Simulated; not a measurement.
**TiS: response to biaxial strain in the a-b plane**

One table from this session's results is given with a row withheld; the runs are named, their logs left out.

Computed with an electronic-structure code (DFT PBEsol, scalar-relativistic, plane waves, PAW, unless a step's input says otherwise).

2 further runs of the same task are left out: 2 set aside as unsound or not needed.

## Starting point

The structure is hexagonal, space group P-6m2 (No. 187). The conventional cell has a = 3.221 Å, b = 3.221 Å, c = 3.185 Å, α = 90.00°, β = 90.00°, γ = 120.00°. Ti (site symmetry -6m2) has 6 S at 2.45 Å as nearest neighbours. S (site symmetry -6m2) is surrounded by 6 Ti at 2.45 Å.

As a file:

```cif
data_structure
_symmetry_space_group_name_H-M 'P-6m2'
_symmetry_Int_Tables_number 187
_cell_length_a 3.2205
_cell_length_b 3.2205
_cell_length_c 3.1855
_cell_angle_alpha 90.000
_cell_angle_beta 90.000
_cell_angle_gamma 120.000
_cell_volume 28.61
loop_
_atom_site_label
_atom_site_type_symbol
_atom_site_symmetry_multiplicity
_atom_site_Wyckoff_symbol
_atom_site_fract_x
_atom_site_fract_y
_atom_site_fract_z
_atom_site_occupancy
Ti1 Ti 1 e 0.66667 0.33333 0.00000 1
S1 S 1 b 0.00000 0.00000 0.50000 1
```

It goes back to an entry of the Materials Project, which need not be the stable form.

This cell was relaxed beforehand with the same method: volume 14.31 Å³/atom, gap on the mesh none (metal).

The first run:

input.yaml

```yaml
crystal:
  lattice:
    - [3.2205088236, 0.0, 0.0]
    - [-1.6102544118, 2.7890424543, 0.0]
    - [0.0, 0.0, 3.1854694447]
  atoms:
    - { symbol: Ti, position: [0.6666666667, 0.3333333333, 0.0] }
    - { symbol: S, position: [0.0, 0.0, 0.5] }
basis:
  ecutwfc: 420
kpoints:
  mp_grid: { grid: [15, 15, 14] }
hamiltonian:
  xc: pbesol
scf:
  occupations: { method: gaussian, width: 0.1 }
output:
  forces: true
  stress: true
  eigenvalues: true
```

Steps of the session up to this table: Reference cell for the strains; Strain -2.0 %; The cell strained by +2.0 %; The cell strained by -4.0 %; The cell strained by +4.0 %; At -6.0 %; At +6.0 %.

One of the session's tables, all rows but one given; the rest of the session is left out.

Lengths are those of the vectors of the cell that was run; stresses in GPa:

| strain (%) | ΔE (meV/atom) | a (Å) | b (Å) | c (Å) |
| --- | --- | --- | --- | --- |
| -6.0 | 101.2 | 3.027 | 3.027 | 3.306 |
| -4.0 | 43.1 | 3.092 | 3.092 | 3.263 |
| -2.0 | ? | ? | ? | ? |
| +0.0 | 0.0 | 3.221 | 3.221 | 3.185 |
| +2.0 | 9.8 | 3.285 | 3.285 | 3.152 |
| +4.0 | 38.0 | 3.349 | 3.349 | 3.122 |
| +6.0 | 82.6 | 3.414 | 3.414 | 3.095 |

Q: Estimate the row for strain (%) = -2.0 from the others.

Worked estimate for «ΔE (meV/atom)». A straight line through the neighbours (-4.0, 43.1) and (0.0, 0.0) gives 43.1 + (0.0 − 43.1) × (-2.0 + 4.0) / (0.0 + 4.0) = 21.6; a parabola fitted to 4 rows on both sides gives 10.2.

**Answer.** ΔE (meV/atom): 10.3; a (Å): 3.156; b (Å): 3.156; c (Å): 3.224. In «ΔE (meV/atom)» the line misses by +11.3 and the parabola by -0.1.

ΔE is over the unstrained cell. Stress in GPa, positive in compression, on the Cartesian axes of the input. 

Wall time of the runs with 2 atoms in the input: PBEsol single point, 4.8 s; PBEsol cell relaxation (7 runs), 15 to 37 s each. They ran on one thread (processor not recorded). This isn't a like-for-like benchmark. The program was a development build.
